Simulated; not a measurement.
The system is P2W.

```xyz
6
Lattice="4.2500 -1.5840 0.0000 4.2500 1.5840 0.0000 -3.6613 0.0000 6.5066" Properties=species:S:1:pos:R:3 pbc="T T T"
W    -1.2420    0.0000    4.5969
W     6.0807    0.0000    1.9097
P     1.2017    0.0000    3.9248
P     3.6370    0.0000    2.5818
P     3.7539    0.0000    6.3498
P     1.0848    0.0000    0.1568
```

A run of the program on this cell left the log below. Logs are shortened: lines on timing, memory, paths and dates and some standing lists are left out, and cuts for length are marked.

```text
Warning: RAYON_NUM_THREADS=2 ignored (pool sized by the plan → 2); use --threads N
scf.n_extra_bands = 15 over 48 filled bands (N_el = 48.0): the run solves 63 bands
Engine: dft, aarch64-unknown-linux-gnu
Pseudopotentials: kind: paw_fr
Pseudopotential: W, paw_fr, valence charge 14, recommended cutoff 420 eV (normal), W.paw#standard-fr
Pseudopotential: P, paw_fr, valence charge 5, recommended cutoff 420 eV (normal), P.paw#standard-fr
Functional definition: PBEsol
  exchange = pbesol_x
  correlation = pbesol_c
non-collinear run that drives no moment, with spin-orbit: no starting moment large enough to seed its density (crystal.atoms[].spin), no starting occupations that ask for one, no magnetisation constraint and no magnetic field, so the semilocal B_xc is pinned to zero
Crystal: 6 atoms, lattice volume = 87.605 Å³
Basis set: ecut = 420 eV, 1737 PW (Γ), exchange–correlation on 64×64×100 points (8 copies of the dense FFT grid, shifted against one another)
[... 55 lines left out ...]
  E_core_change = 0.637890  (= ΣΔE_core)
  E_smearing   = -0.015216  (= −TS)
  E_closure    = -0.000000  (closes the sum)
  Σ components = -23524.419796   (vs F -23524.419796, Δ=0.00e0)
--- Forces (eV/Å), atoms counted from 1 ---
  atom   1  W      0.00361787     0.00000000    -0.08882362
  atom   2  W     -0.00361787    -0.00000000     0.08882362
  atom   3  P     -0.05712784     0.00000000    -0.14133010
  atom   4  P      0.05712784    -0.00000000     0.14133010
  atom   5  P     -0.08227922     0.00000000    -0.05562265
  atom   6  P      0.08227922    -0.00000000     0.05562265
  max |Σ_I F_I| component: 6.94e-18 eV/Å
--- Stress (GPa, compression-positive) ---
       -2.554179       0.000000       0.214656
        0.000000      -2.617335       0.000000
        0.214656       0.000000      -2.231885
  P = ⅓ Tr σ = -2.4678 GPa (-24.678 kbar)
--- Band table (eV; the first three rows and the last of 95) ---
  k-point 0: bands = ["-58.3288", "-58.3288", "-58.3156", "-58.3156", "-29.8489", "-29.8489", "-29.8067", "-29.8067", "-20.2359", "-20.2359", "-20.0550", "-20.0550", "-20.0185", "-20.0185", "-20.0115", "-20.0115", "0.1894", "0.1894", "2.5446", "2.5446", "4.7239", "4.7239", "7.0944", "7.0944", "7.8406", "7.8406", "8.9752", "8.9752", "9.1871", "9.1871", "11.7964", "11.7964", "12.0222", "12.0222", "12.0642", "12.0642", "12.3578", "12.3578", "12.6599", "12.6599", "13.2438", "13.2438", "13.5695", "13.5695", "13.8714", "13.8714", "15.3133", "15.3133", "16.0755", "16.0755", "16.6718", "16.6718", "17.4173", "17.4173", "18.5839", "18.5839", "19.2768", "19.2768", "19.5653", "19.5653", "20.1639", "20.1639", "20.1828"]
  k-point 1: bands = ["-58.3288", "-58.3288", "-58.3156", "-58.3156", "-29.8480", "-29.8480", "-29.8076", "-29.8076", "-20.2296", "-20.2296", "-20.0589", "-20.0589", "-20.0189", "-20.0189", "-20.0138", "-20.0138", "0.4029", "0.4029", "1.9974", "1.9974", "5.1048", "5.1048", "7.0625", "7.0625", "8.0066", "8.0066", "9.1241", "9.1241", "9.4284", "9.4284", "11.0609", "11.0609", "11.7714", "11.7714", "12.1461", "12.1461", "12.2374", "12.2374", "12.7830", "12.7830", "13.3249", "13.3249", "13.4443", "13.4443", "13.8357", "13.8357", "15.4277", "15.4277", "16.3601", "16.3601", "16.5712", "16.5712", "17.6545", "17.6545", "18.7104", "18.7104", "18.8733", "18.8733", "19.5602", "19.5602", "19.7897", "19.7897", "19.9807"]
  k-point 2: bands = ["-58.3288", "-58.3288", "-58.3156", "-58.3156", "-29.8470", "-29.8470", "-29.8085", "-29.8085", "-20.2229", "-20.2229", "-20.0637", "-20.0637", "-20.0192", "-20.0192", "-20.0158", "-20.0158", "0.8300", "0.8300", "1.3253", "1.3253", "5.3664", "5.3664", "7.0295", "7.0295", "8.4550", "8.4550", "9.1240", "9.1240", "9.6403", "9.6403", "10.4180", "10.4180", "11.7735", "11.7735", "12.0922", "12.0922", "12.2024", "12.2024", "12.6218", "12.6218", "12.7089", "12.7089", "14.0541", "14.0541", "14.1881", "14.1881", "14.6178", "14.6178", "17.1179", "17.1179", "17.3235", "17.3235", "17.6520", "17.6520", "17.9422", "17.9422", "18.2536", "18.2536", "19.2054", "19.2054", "19.9979", "19.9979", "20.3390"]
  k-point 94: bands = ["-58.3277", "-58.3277", "-58.3145", "-58.3145", "-29.8527", "-29.8527", "-29.8127", "-29.8127", "-20.2362", "-20.2362", "-20.0805", "-20.0805", "-20.0368", "-20.0368", "-20.0235", "-20.0235", "2.2826", "2.2826", "2.5143", "2.5143", "3.6678", "3.6678", "4.3129", "4.3129", "8.1201", "8.1201", "8.6013", "8.6013", "11.4099", "11.4099", "11.5522", "11.5522", "12.0855", "12.0855", "12.3291", "12.3291", "12.3829", "12.3829", "13.1977", "13.1977", "13.3504", "13.3504", "13.9027", "13.9027", "14.4671", "14.4671", "14.6794", "14.6794", "16.3829", "16.3829", "16.5997", "16.5997", "17.5830", "17.5830", "17.8947", "17.8947", "18.3268", "18.3268", "18.6626", "18.6626", "18.8464", "18.8464", "19.3512"]
```

Problem. What input gives this log?

Solution. Band structure with PBEsol, spin-orbit coupling, no magnetisation. The files as run (others can give the same):

input.yaml
```yaml
crystal:
  lattice:
    - [4.25, -1.584, 0.0]
    - [4.25, 1.584, 0.0]
    - [-3.6613405039, 0.0, 6.5065921737]
  atoms:
    - { symbol: W, position: [0.1582, 0.1582, 0.7065] }
    - { symbol: W, position: [0.8418, 0.8418, 0.2935] }
    - { symbol: P, position: [0.4012, 0.4012, 0.6032] }
    - { symbol: P, position: [0.5988, 0.5988, 0.3968] }
    - { symbol: P, position: [0.862, 0.862, 0.9759] }
    - { symbol: P, position: [0.138, 0.138, 0.0241] }
hamiltonian:
  xc: pbesol
  pseudopotentials: { kind: paw_fr }
magnetization:
  noncollinear: true
  spin_orbit: true
kpoints:
  mp_grid: { grid: [9, 9, 4] }
  band_path:
    path:
      - [[0.5, 0.5, -0.5], [0.0, 0.0, 0.0], [0.0, 0.0, 0.5]]
      - [[0.5, 0.5, 0.0], [0.0, 0.0, 0.0], [0.0, -0.5, 0.0]]
      - [[0.5, 0.0, -0.5], [0.0, 0.0, 0.0], [0.0, -0.5, 0.5]]
      - [[0.5, 0.0, 0.0], [0.0, 0.0, 0.0]]
    npoints: 14
scf:
  occupations: { method: fermi_dirac, width: 0.05 }
  n_extra_bands: 15
output:
  forces: true
  stress: true
  eigenvalues: true
  fatbands: false
```

Potentials or basis: built-in PAW.
The run is started by
```bash
$ dft run input.yaml --threads 2 --pin off --max-ram 5632MiB --backend cpu --events-out ev --progress --plain --runs-dir out
```

Caveat: the PAW data sets come from PBE, with cores solved anew for the run's functional, which leaves a small shift of forces and pressure.

The PBEsol band structure with spin-orbit coupling behind this (6 atoms in its input) took 2.1 min (wall time) on 2 threads of Arm Neoverse V2, with a peak memory of 1.2 GiB. The host was shared, and the program was a development build.
